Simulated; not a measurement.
**HfO2: the effect of functional**

The system is HfO2.

```xyz
6
Lattice="4.8135 0.0000 0.0000 0.0000 4.8135 0.0000 0.0000 0.0000 3.2054" Properties=species:S:1:pos:R:3 pbc="T T T"
Hf    2.4068    2.4068    1.6027
Hf    0.0000    0.0000    0.0000
O     3.8751    0.9384    1.6027
O     3.3452    3.3452    0.0000
O     1.4683    1.4683    0.0000
O     0.9384    3.8751    1.6027
```

Measurements of this composition are mostly on another form, of space group No. 14.

Alike in all runs:

| Quantity | Value |
| --- | --- |
| Program | unnamed code |
| Task | band structure |
| Potentials or basis | all-electron LAPW, scalar-relativistic |
| Basis error allowed | 0.002 eV/atom |
| k mesh | 6 × 6 × 8 |
| Occupations | fermi-dirac, width 0.05 eV |
| Spin | no spin polarisation |

| functional | cutoff | gap on the mesh (eV) | pressure (GPa) | largest force (eV/Å) |
| --- | --- | --- | --- | --- |
| PBEsol | 398 eV (chosen from the basis error) | 3.92 | 1.9 | 0.02 |
| LDA | 397 eV (chosen from the basis error) | ? | ? | ? |
| r2SCAN | 398 eV (chosen from the basis error) | 4.58 | 3.6 | 0.04 |

Problem. What does the run with functional LDA give?

Solution. gap on the mesh 3.82 eV; pressure -3.6 GPa; largest force 0.03 eV/Å.

Caveats: spin-orbit coupling is left out, which moves the levels of the heavy elements.

Wall-clock times with 6 atoms in the input: LDA band structure, 26 s; PBEsol band structure, 26 s; r2SCAN band structure, 28 s. They ran on 4 threads of Intel Xeon 6975P-C (Granite Rapids). Each time covers all that its run computed. The hosts were shared, so the times are rough. The program was a development build.
